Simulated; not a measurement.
**Na₃BrO: excitons and shallow donors from band masses and screening**

All numbers below come from DFT PBE, scalar-relativistic, plane waves, PAW.

Cutoff 420 eV; k points 6×6×6 on the computed 5-atom cell (Γ-centred); Gaussian smearing, width 0.02 eV; no spin polarisation.

Relaxed cell: Pm-3m, a = 4.606 Å, b = 4.606 Å, c = 4.606 Å, α = 90.00°, β = 90.00°, γ = 90.00°, 5 atoms in the primitive cell. Whether it is the stable form of this composition wasn't checked.

The calculation gives a Kohn–Sham gap of 1.88 eV, an electron mass of 0.301 mₑ and a hole mass of 1.44 mₑ (harmonic means over x, y, z and over the bands degenerate at each edge), and ε∞ = 3.40 (independent particles, mean of the diagonal).

Task: Estimate the binding energy and radius of a Wannier–Mott exciton and of a shallow donor, and say whether the hydrogenic model can hold.

Result: The reduced mass is μ = mₙmₕ/(mₙ + mₕ) = 0.249 mₑ, with mₙ and mₕ the band masses. With E_b = 13.606 eV × μ/ε² and a = 0.529 Å × ε/μ (μ in mₑ) the exciton has E_b = 294 meV and a = 7.2 Å. For a donor μ is the electron mass: 355 meV and 6.0 Å. The radius isn't large against the shortest lattice vector (4.61 Å), so the continuum picture is doubtful and the numbers are only a scale. In a polar crystal the ions screen too, so a state bound more weakly than an optical phonon feels the larger static constant, which lowers the energy and widens the orbit. The other way, the small Kohn–Sham gap and the missing local fields make ε∞ too large and the masses tend to be too light, which underbinds.

Cost: 4 runs of about 2.4 core-minutes in all, on Arm Neoverse N1 (shared hosts).